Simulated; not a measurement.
## Ga: the effect of functional

Ga:

```
Ga
1.0
     2.72170    0.00000    0.00000
     0.00000    3.21462    0.00000
    -1.31601    0.00000    3.90882
Ga
2
Direct
  0.13460 0.75000 0.77017
  0.86540 0.25000 0.22983
```

This isn't the form of Ga at room conditions, which is orthorhombic.

The cell isn't the ideal one: volume scaled by 0.94.

Alike in all runs:

```yaml
Program: an electronic-structure code
Task: single point
Potentials_or_basis: all-electron LAPW, scalar-relativistic
Basis_error_allowed: 0.001 eV/atom
k_mesh: 10 × 8 × 7
Occupations: fermi-dirac, width 0.05 eV
Spin: no spin polarisation
```

**Question.** One run gave: pressure 4.2 GPa; largest force 0.08 eV/Å. Which functional did it use?
A. PBEsol
B. LDA
C. r2SCAN

**Answer.** C.

| functional | cutoff | pressure (GPa) | largest force (eV/Å) |
| --- | --- | --- | --- |
| LDA | 265 eV (chosen from the basis error) | 1.0 | 0.09 |
| PBEsol | 264 eV (chosen from the basis error) | 3.5 | 0.10 |
| r2SCAN | 264 eV (chosen from the basis error) | 4.2 | 0.08 |

Wall time of the runs with 2 atoms in the input: PBEsol single point, 24 s; LDA single point, 24 s; r2SCAN single point, 28 s. They ran on one thread of AMD EPYC 7R43 (Zen 3). Each time covers all that its run computed. The hosts were shared, and the program was a development build.
